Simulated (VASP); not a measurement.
Wanted: the native input for a VASP 6.6.1 run.

```yaml
Task: band structure
Functional: PBE
Potentials_or_basis: VASP PAW PBE potentials, release 64 (Al, O)
Cutoff: 520 eV
k_mesh: 7 × 7 × 7
Occupations: fermi-dirac, width 0.05 eV
Spin: no spin polarisation
Further_INCAR_settings: ALGO = Normal; EDIFF = 1e-07
```

Crystal: Al2O3.

```
Al O
1.0
     2.39880    1.38495    4.46271
    -2.39880    1.38495    4.46271
     0.00000   -2.76990    4.46271
Al O
4 6
Direct
  0.69320 0.69320 0.69320
  0.30680 0.30680 0.30680
  0.50000 0.50000 0.50000
  0.00000 0.00000 0.00000
  0.10797 0.39604 0.72036
  0.27964 0.89203 0.60396
  0.60396 0.27964 0.89203
  0.39604 0.72036 0.10797
  0.72036 0.10797 0.39604
  0.89203 0.60396 0.27964
```

Measurements of this composition are mostly on another form, of space group No. 167.

These files were run (other wordings do the same):

POSCAR

```
Al2O3
1.0
    2.3988000139      1.3849478338      4.4627087000
   -2.3988000139      1.3849478338      4.4627087000
    0.0000000000     -2.7698956675      4.4627087000
Al O
4 6
Direct
    0.6931981500      0.6931981500      0.6931981500
    0.3068018500      0.3068018500      0.3068018500
    0.5000000000      0.5000000000      0.5000000000
    0.0000000000      0.0000000000      0.0000000000
    0.1079725200      0.3960377100      0.7203614700
    0.2796385300      0.8920274800      0.6039622900
    0.6039622900      0.2796385300      0.8920274800
    0.3960377100      0.7203614700      0.1079725200
    0.7203614700      0.1079725200      0.3960377100
    0.8920274800      0.6039622900      0.2796385300
```

INCAR.step1

```
PREC = Accurate ; ENCUT = 520
EDIFF = 1E-7 ; ISMEAR = -1
SIGMA = 0.05 ; LREAL = F
LASPH = T ; NELM = 60
ALGO = Normal ; ISIF = 2
LWAVE = F ; LCHARG = T
GGA = PE
```

KPOINTS.step1

```
regular mesh
0
Gamma
  7 7 7
```

INCAR.step2

```
PREC = Accurate ; ENCUT = 520
EDIFF = 1E-7 ; ISMEAR = 0
SIGMA = 0.05 ; LREAL = F
LASPH = T ; NELM = 60
ALGO = Normal ; ISIF = 2
LWAVE = F ; LCHARG = F
GGA = PE ; ICHARG = 11
```

KPOINTS.step2

```
path GLB1,BZGX,QFP1Z,LP
20
line-mode
reciprocal
 0.0000000000  0.0000000000  0.0000000000  G
 0.5000000000  0.0000000000  0.0000000000  L

 0.5000000000  0.0000000000  0.0000000000  L
 0.5000000000  0.2308730922 -0.2308730922  B1

 0.7691269078  0.5000000000  0.2308730922  B
 0.5000000000  0.5000000000  0.5000000000  Z

 0.5000000000  0.5000000000  0.5000000000  Z
 0.0000000000  0.0000000000  0.0000000000  G

 0.0000000000  0.0000000000  0.0000000000  G
 0.3654365461  0.0000000000 -0.3654365461  X

 0.6345634539  0.3654365461  0.0000000000  Q
 0.5000000000  0.5000000000  0.0000000000  F

 0.5000000000  0.5000000000  0.0000000000  F
 0.6345634539  0.6345634539  0.2308730922  P1

 0.6345634539  0.6345634539  0.2308730922  P1
 0.5000000000  0.5000000000  0.5000000000  Z

 0.5000000000  0.0000000000  0.0000000000  L
 0.7691269078  0.3654365461  0.3654365461  P
```

Potentials or basis: VASP PAW PBE potentials, release 64 (Al, O).

Command:

```bash
$ cat potpaw_PBE.64/Al/POTCAR potpaw_PBE.64/O/POTCAR > POTCAR
$ cp INCAR.step1 INCAR
$ cp KPOINTS.step1 KPOINTS
$ mpirun -np 1 vasp_std > vasp.out
$ cp INCAR.step2 INCAR
$ cp KPOINTS.step2 KPOINTS
$ mpirun -np 1 vasp_std > vasp.out
```

Results of the run:

- Band gap on the k mesh: 6.07 eV, indirect (least direct gap 6.09 eV)
- Band gap along the path: 6.06 eV, indirect (least direct gap 6.09 eV)

Caveat: the log is that of the step along the path at fixed density, whose energy, stress, charges and moments have no meaning.

It took 3.7 min on 1 thread of Intel(R) Xeon(R) 6975P-C (Granite Rapids), with other jobs on the host, peak memory 0.46 GiB.
